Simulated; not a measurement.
**LaRuSi (LaSiRu-type): a single-point run**

The task is a single-point run on LaRuSi (LaSiRu-type). The structure is shown as the input types it.

Method: DFT r2SCAN, scalar-relativistic, plane waves, PAW.

1 further run of the same task is left out (set aside as unsound or not needed).

## Step 1: The system as given

Symmetry: P4/nmm, No. 129, tetragonal system. The conventional cell has a = 4.245 Å, b = 4.245 Å, c = 7.189 Å, α = 90.00°, β = 90.00°, γ = 90.00°. La (site symmetry 4mm) has 4 Ru at 3.10 Å and 5 Si at 3.19 to 3.42 Å as nearest neighbours. Si (site symmetry 4mm) has 4 Ru at 2.42 Å and 5 La at 3.19 to 3.42 Å as nearest neighbours. Ru (site symmetry -4m2) is surrounded by 4 Si at 2.42 Å.

As a file:

```
CELL_PARAMETERS angstrom
4.24514 0.00000 0.00000
0.00000 4.24514 0.00000
0.00000 0.00000 7.18936
ATOMIC_POSITIONS crystal
La 0.50000 0.00000 0.68615
La 0.00000 0.50000 0.31385
Si 0.50000 0.00000 0.16238
Si 0.00000 0.50000 0.83762
Ru 0.00000 0.00000 0.00000
Ru 0.50000 0.50000 0.00000
```

## Step 2: The calculation

File input.yaml:

```yaml
crystal:
  lattice:
    - [4.245144573, 0.0, 0.0]
    - [0.0, 4.245144573, 0.0]
    - [0.0, 0.0, 7.1893583325]
  atoms:
    - { symbol: La, position: [0.5, 0.0, 0.6861505987] }
    - { symbol: La, position: [0.0, 0.5, 0.3138494013] }
    - { symbol: Si, position: [0.5, 0.0, 0.1623831113] }
    - { symbol: Si, position: [0.0, 0.5, 0.8376168887] }
    - { symbol: Ru, position: [0.0, 0.0, 0.0] }
    - { symbol: Ru, position: [0.5, 0.5, 0.0] }
basis:
  ecutwfc: 500
  ecutrho_ratio: 4
kpoints:
  mp_grid: { grid: [1, 1, 1] }
hamiltonian:
  xc: r2scan
scf:
  occupations: { method: gaussian, width: 0.05 }
  max_iter: 75
output:
  forces: true
  stress: true
```

The run is started by

```console
$ dft run input.yaml --threads 4 --pin off --max-ram 8192MiB --backend cpu --events-out ev --progress --plain --runs-dir out
```

What happens when this is run?

This run ends as converged. It gives a largest force of 3.0 eV/Å, which is large; a structure far from rest gives such values too, whatever the setting.

Look at the input: kpoints.mp_grid.grid is [1, 1, 1]. The zone is sampled at a single point, which suits only large cells or molecules.

To check: set kpoints.mp_grid.grid to [8, 8, 4].

Of two timed runs behind this (inputs of 6 atoms), the shorter took 1.4 s of wall time and the longer 46 s, on 4 threads of Arm Neoverse V2. Among them: r2SCAN single point, 46 s. The hosts were shared with other jobs. The program was a development build.
